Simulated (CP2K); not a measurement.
NiH:

```
CELL_PARAMETERS angstrom
2.60027 0.00000 0.00000
1.30014 2.25190 0.00000
1.30014 0.75063 2.12311
ATOMIC_POSITIONS crystal
Ni 0.00000 0.00000 0.00000
H 0.50000 0.50000 0.50000
```

The cell comes from a database or a generator and needn't be the stable form of this composition.

```yaml
Program: CP2K 2026.2
Task: single point
Functional: PBE
Potentials_or_basis: POTENTIAL_UZH Ni GTH-PBE-q18, H GTH-PBE-q1; TZVP-MOLOPT-PBE-GTH basis
Density_cutoff: 8844 eV
k_mesh: 12 × 12 × 12
Occupations: fermi-dirac, width 0.05 eV
Spin: collinear spin, ferromagnetic start
Starting_moments: "[1.0, 0.0] μB"
```

On this cell: pressure 7.9 GPa; largest force zero by symmetry; net moment 0.00 μB per cell.

The same run follows on a disturbed copy (atoms moved at random, drawn with an rms of 0.05 Å):

```xyz
2
Lattice="2.6003 0.0000 0.0000 1.3001 2.2519 0.0000 1.3001 0.7506 2.1231" Properties=species:S:1:pos:R:3 pbc="T T T"
Ni   -0.0088    0.0531   -0.0378
H     2.6005    1.4964    1.0346
```

Task: What does the disturbed cell give?

Result: The energy moves by +1.1 meV/atom; pressure 8.1 GPa; largest force 0.082 eV/Å; net moment 0.00 μB per cell.

Forces in eV/Å, atoms in the order of the input:
```
Ni   0.018 -0.080 -0.001
H   -0.011  0.066 -0.012
```

Stress tensor (GPa, compression positive):
```
 8.06 -0.07  0.03
-0.07  8.13  0.06
 0.03  0.06  8.12
```

The forces don't sum to zero, so they hold noise of the program's grid.

Caveats: the basis of atomic orbitals isn't converged, which shifts pressures, moduli and gaps.

Cost: of two timed runs behind this (PBE single point; inputs of 2 atoms), the shorter took 11 min of wall time and the longer 17 min, on one thread of Arm Neoverse V1. Launch command: `OMP_NUM_THREADS=1 cp2k.psmp -i nih_scf.inp -o nih_scf.out`. The hosts were shared, so the times are rough.
